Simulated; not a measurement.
The calculation used an electronic-structure code, DFT PBE, scalar-relativistic, plane waves, PAW. All cells share a 420 eV cutoff and Γ-centred k meshes spaced about 0.3 Å⁻¹ or finer (0.25 for metals, 2π included). No spin polarisation in the final relaxations.

These are static total energies at zero pressure. All come from trial cells, and lower structures may exist.

Task: Which of these relaxed structures of CsYZnTe3 is the lowest in energy?
A.

```
Cs Y Zn Te
1.0
     7.94305    0.00000    0.00000
    -3.97153    6.87888    0.00000
     0.00000    0.00000    3.95032
Cs Y Zn Te
1 1 1 3
Direct
  0.00000 0.00000 0.00000
  0.33333 0.66667 0.00000
  0.66667 0.33333 0.00000
  0.98781 0.49391 0.50000
  0.50609 0.49391 0.50000
  0.50609 0.01219 0.50000
```

B.

```
Cs Y Zn Te
1.0
     4.14917    0.00000    0.00000
     0.00000    6.40308    0.00000
     0.00000    0.00000    8.37073
Cs Y Zn Te
1 1 1 3
Direct
  0.00000 0.50000 0.50000
  0.50000 0.00000 0.00000
  0.50000 0.00000 0.50000
  0.00000 0.00000 0.72775
  0.00000 0.00000 0.27225
  0.50000 0.50000 0.00000
```

C.

```
Cs Y Zn Te
1.0
     4.19397    2.42139    3.97355
    -4.19397    2.42139    3.97355
     0.00000   -4.84278    3.97355
Cs Y Zn Te
1 1 1 3
Direct
  0.02537 0.02537 0.02537
  0.60700 0.60700 0.60700
  0.34736 0.34736 0.34736
  0.09042 0.58992 0.58992
  0.58992 0.09042 0.58992
  0.58992 0.58992 0.09042
```

Result: C. It has space group R3m (No. 160); the next, A, with space group P-6m2 (No. 187), lies 111 meV/atom higher. Counting Te atoms around Cs, Y and Zn (those within 1.25 times the shortest such distance or 1.15 times the sum of covalent radii), the lowest has Cs 9, Y 6, Zn 3 and the next has Cs 12, Y 6, Zn 6.

Spin–orbit coupling, which can matter for Te, is left out. The R3m cell has imaginary phonons, to 21i cm⁻¹. Without a clear test, and held by symmetry: P-6m2 and Pmmm. A measured cell (COD), relaxed alike (Cmcm), lies 253 meV/atom below the lowest cell that the search refined. Some structure types and database cells were kept out of the candidates from the start, so a known form may be missing.

Timing: 7 of the runs behind this (inputs of 6 to 12 atoms; 1 unconverged or failed) lasted 59 s to 5.8 min of wall time each (median 2.6 min), on one thread of Intel Xeon at 2.7 GHz. Launch command: `dft run input.yaml --threads 1 --pin off --max-ram 2560MiB --backend cpu --events-out ev --progress --plain --runs-dir out`. The hosts were shared with other jobs. The program was a development build.
